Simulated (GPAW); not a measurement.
The system is C.

```
C
1.0
     0.00000    1.78337    1.78337
     1.78337    0.00000    1.78337
     1.78337    1.78337    0.00000
C
2
Direct
  0.75000 0.75000 0.75000
  0.50000 0.50000 0.50000
```

This isn't the form of C at room conditions, which is graphite.

```yaml
Program: GPAW 26.7.0
Task: relaxation of cell and atoms
Functional: PBEsol
Dispersion: D3(BJ)
Potentials_or_basis: PAW data sets generated in the run's folder for this functional
Cutoff: 800 eV
Basis: pw
k_mesh: 13 × 13 × 13
Occupations: fermi-dirac, width 0.05 eV
Spin: no spin polarisation
```

At the start: pressure -8.9 GPa; volume 5.67 Å³/atom.

Question: How do energy, volume and symmetry change on relaxing?

Answer: Over 3 steps the energy falls by 2.6 meV/atom and the volume is 5.56 Å³/atom (-2.0 %); space group Fd-3m (No. 227, to 0.05 Å).

Step by step:
```
step  energy change (eV)  largest force (eV/Å)  pressure (GPa)  volume (Å³)
   1              0.0000                0.0000           -8.87        11.34
   2             -0.0031                0.0000           -5.97        11.27
   3             -0.0051                0.0000            0.10        11.12
```

Final structure:
```
C
1.0
     0.00000    1.77136    1.77136
     1.77136    0.00000    1.77136
     1.77136    1.77136    0.00000
C
2
Direct
  0.75000 0.75000 0.75000
  0.50000 0.50000 0.50000
```

The cell as given is a measured one (5.67 Å³/atom); PBEsol+D3(BJ) puts the equilibrium volume -2.0 % from it, thermal expansion not counted.

Caveat: the real-space grid changes only in steps as the cell moves.

Timing: the PBEsol+D3(BJ) cell relaxation behind this (2 atoms in its input) took 29 s of wall time on one thread of Arm Neoverse V2. The host was shared with other jobs, which can slow a run.
